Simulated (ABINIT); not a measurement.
Runs of ABINIT 10.8.3 (patched build) on CSO. Symmetry: R3m, No. 160, trigonal system. Conventional cell: a = 6.588 Å, b = 6.588 Å, c = 6.071 Å, α = 90.00°, β = 90.00°, γ = 120.00°. S (site symmetry 3m) has 1 C at 1.56 Å as nearest neighbours. Around O (site symmetry 3m) lie 1 C at 1.18 Å. C (site symmetry 3m) has 1 O at 1.18 Å as nearest neighbours. The cell comes from a database or a generator and needn't be the stable form of this composition.

| task | level | potentials or basis | cell | cutoff (eV) | cell freedom (optcell) | cutoff smearing ecutsm (Ha) | optimiser (ionmov) | force stop (Ha/bohr) | fine-grid cutoff | gap on the mesh (eV) | pressure (GPa) | largest force (eV/Å) |
| --- | --- | --- | --- | --- | --- | --- | --- | --- | --- | --- | --- | --- |
| single point | PBEsol | PseudoDojo NC SR PBEsol v0.4.1 standard | as given | 1143 | - | - | - | - | - | 4.90 | -0.7 | 1.05 |
| relaxation of cell and atoms | PBEsol | PseudoDojo NC SR PBEsol v0.4.1 standard | relaxed | 1143 | 2 | 0.5 | 2 | 0.0002 | - | (a) | 0.0 | - |
| band structure | LDA | JTH PAW LDA v2.0 | as given | 626 | - | - | - | - | 1224.51 eV | 4.76 | -2.4 | 1.29 |
| band structure | PBEsol | PseudoDojo NC SR PBEsol v0.4.1 standard | as given | 1143 | - | - | - | - | - | 4.90 | -0.7 | 1.05 |
| single point | PBEsol | PseudoDojo NC SR PBEsol v0.4.1 standard | atoms moved at random, drawn with an rms of 0.05 Å | 1143 | - | - | - | - | - | 4.66 | -2.2 | 1.52 |

Alike in all rows: no spin polarisation; k mesh 7 × 7 × 7; smearing fermi-dirac 0.05 eV.

Question: Fill in the values left out.

Answer: (a) 4.86.

Caveats: an odd mesh through Γ misses points on the zone boundary, where band edges often lie (some runs); forces of over 1 eV/Å show positions far from the minimum, so gaps and moduli don't describe the material at rest (some runs); the atomic spheres overlap (some runs).

Wall-clock times with 3 atoms in the input: LDA band structure, 34 s; PBEsol single point (2 runs), 32 s to 1.9 min each; PBEsol band structure, 1.8 min; PBEsol cell relaxation, 8.3 min. They ran on 4 MPI ranks of AMD EPYC 7R43 (Zen 3) or Arm Neoverse V1. Launch command: `mpirun --bind-to none -np 4 abinit run.abi > log 2>&1`. This isn't a like-for-like benchmark. The hosts were shared, so the times are rough.
